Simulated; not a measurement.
## Bands of HfRu

```
CELL_PARAMETERS angstrom
3.22500 0.00000 0.00000
0.00000 3.22500 0.00000
0.00000 0.00000 3.22500
ATOMIC_POSITIONS crystal
Hf 0.00000 0.00000 0.00000
Ru 0.50000 0.50000 0.50000
```

Atom numbers follow the list: Hf1, Ru2.

The cell is COD entry 1523508, as deposited and not checked against the literature; nothing was relaxed.

No spin–orbit coupling, which matters for the heavy atoms here.

Theory: DFT, PBE, all-electron LAPW, scalar-relativistic.

Settings: a Γ-centred 11×11×11 k mesh, Fermi–Dirac smearing of 0.08 eV, basis error target 0.5 meV/atom, no spin polarisation.

Points in fractions of the reciprocal vectors of this cell: Γ (0, 0, 0), X (0, 0.5, 0), M (0.5, 0.5, 0), R (0.5, 0.5, 0.5). The path joins them by straight lines in the order Γ–X–M–Γ–R–X–R–M; legs that retrace an earlier one aren't tabulated. Energies are in eV from the Fermi level.

(1) Metal or insulator at this level of theory?

(2) Tabulate bands 32 to 37, counted from the lowest band of the run, along the path.

Answers

(1) No gap opens: metallic or semimetallic.

(2) 
```
k (1/Å)  point  band 32  band 33  band 34  band 35  band 36  band 37
   0.00      Γ    -1.60    -1.60    -1.60     2.17     2.17     5.76
   0.24           -1.63    -1.63    -1.50     1.78     2.28     4.58
   0.49           -1.70    -1.70    -1.26     0.83     2.37     3.03
   0.73           -1.72    -1.72    -0.98    -0.28     1.75     1.93
   0.97      X    -1.72    -1.72    -0.88    -0.85     1.25     1.54
   1.22           -1.97    -1.82    -1.45    -0.07     0.85     2.11
   1.46           -2.32    -2.24    -1.01     0.64     1.26     2.53
   1.70           -2.92    -0.91     0.43     0.61     2.16     2.47
   1.95      M    -3.13     0.09     0.81     1.30     1.30     2.91
   2.29           -2.59    -1.36    -0.72     1.23     2.05     2.27
   2.64           -2.40    -1.91    -1.44     1.33     1.60     2.23
   2.98           -1.84    -1.70    -1.30     1.78     2.18     3.57
   3.33      Γ    -1.60    -1.60    -1.60     2.17     2.17     5.76
   3.75           -1.91    -1.91    -1.22     1.97     1.97     2.67
   4.17           -2.71    -2.66    -2.66     2.07     2.07     3.27
   4.59           -2.28    -2.06    -2.06     0.91     0.91     4.83
   5.01      R    -1.78    -1.78    -1.78     0.16     0.16     6.38
   5.36           -2.28    -2.05    -1.28     0.37     0.80     4.87
   5.70           -2.85    -2.27    -1.17     0.68     1.53     2.55
   6.05           -2.41    -1.75    -1.56     0.43     0.94     1.64
   6.39      X    -1.72    -1.72    -0.88    -0.85     1.25     1.54
   7.77      R    -1.78    -1.78    -1.78     0.16     0.16     6.38
   8.01           -2.56    -1.35    -1.35     0.15     0.52     5.32
   8.26           -3.15    -0.39    -0.39     0.12     0.79     3.97
   8.50           -3.15     0.10     0.71     0.71     0.82     3.17
   8.74      M    -3.13     0.09     0.81     1.30     1.30     2.91
```

The run behind this (2 atoms in its input) needed 44 s on one thread (processor not recorded). The program was a development build.
